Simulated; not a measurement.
# Step by step: CuI, relaxation of cell and atoms

The calculation used DFT, PBE, all-electron LAPW, scalar-relativistic.

Command: `dft run input.yaml --threads 1 --pin off --max-ram 3072MiB --backend cpu --events-out ev --progress --plain --runs-dir out` The run took 8.4 min on 1 thread of Intel(R) Xeon(R) Processor @ 2.50GHz (Skylake/Cascade Lake) (shared host), peak memory 0.53 GiB.

```yaml
crystal:
  lattice:
    - [4.3539716232, 0.0, 0.0]
    - [-2.1769858116, 3.7706500331, 0.0]
    - [0.0, 0.0, 7.169952554]
  atoms:
    - { symbol: Cu, position: [0.6666666667, 0.3333333333, 0.87267872] }
    - { symbol: Cu, position: [0.3333333333, 0.6666666667, 0.37267872] }
    - { symbol: I, position: [0.6666666667, 0.3333333333, 0.50232128] }
    - { symbol: I, position: [0.3333333333, 0.6666666667, 0.00232128] }
kpoints:
  mp_grid: { grid: [7, 7, 4] }
scf:
  occupations: { method: fermi_dirac, width: 0.02 }
hamiltonian:
  xc: pbe
  pseudopotentials: { kind: all_electron, lapw: { basis_error: 0.001 } }
output:
  forces: true
  stress: true
relax:
  f_tol: 0.005
  max_steps: 80
  cell: {}
```

Spin–orbit coupling is left out, though it moves levels of the heavy atoms by tenths of an eV or more.

Structure from Materials Project entry mp-569346 (possibly hypothetical). The listed cell was then made from it by scaling, straining or moving an atom.

Each frame lists the cell vectors (Å), then Cartesian positions (Å) and forces (eV/Å). Free energies count from the first step, -477352.8796 eV.

The walk took 5 evaluations in all; steps that aren't listed are left out.

Step 1: E = 0.0 meV, P = -1.59 GPa

```
cell 4.3540 0.0000 0.0000 -2.1770 3.7706 0.0000 0.0000 0.0000 7.1700
Cu    2.1770    1.2569    6.2571     0.000   0.000   0.036
Cu    0.0000    2.5138    2.6721     0.000   0.000   0.036
I     2.1770    1.2569    3.6016     0.000   0.000  -0.036
I     0.0000    2.5138    0.0166     0.000   0.000  -0.036
```

Step 2: E = -28.1 meV, P = 0.11 GPa

```
cell 4.2847 0.0000 0.0000 -2.1424 3.7107 0.0000 0.0000 0.0000 7.0485
Cu    2.1424    1.2369    6.1570     0.000   0.000   0.016
Cu    0.0000    2.4738    2.6327     0.000   0.000   0.016
I     2.1424    1.2369    3.5348     0.000   0.000  -0.016
I     0.0000    2.4738    0.0105     0.000   0.000  -0.016
```

Step 3: E = -28.3 meV, P = 0.00 GPa

```
cell 4.2883 0.0000 0.0000 -2.1442 3.7138 0.0000 0.0000 0.0000 7.0580
Cu    2.1442    1.2379    6.1664     0.000   0.000   0.008
Cu    0.0000    2.4759    2.6374     0.000   0.000   0.008
I     2.1442    1.2379    3.5383     0.000   0.000  -0.008
I     0.0000    2.4759    0.0093     0.000   0.000  -0.008
```

Question: How does the relaxation end?

Answer: It converges, with a = 4.289 Å, b = 4.289 Å, c = 7.054 Å, α = 90.00°, β = 90.00°, γ = 120.00° (conventional cell, space group P6_3mc). The last solve (on a basis chosen afresh for the final cell, so its energy is not quite comparable) gives E = -28.3 meV, P = 0.00 GPa:
```
cell 4.2895 0.0000 0.0000 -2.1447 3.7148 0.0000 0.0000 0.0000 7.0537
Cu    2.1447    1.2383    6.1651     0.000   0.000  -0.001
Cu    0.0000    2.4765    2.6383     0.000   0.000  -0.001
I     2.1447    1.2383    3.5337     0.000   0.000   0.001
I     0.0000    2.4765    0.0069     0.000   0.000   0.001
```
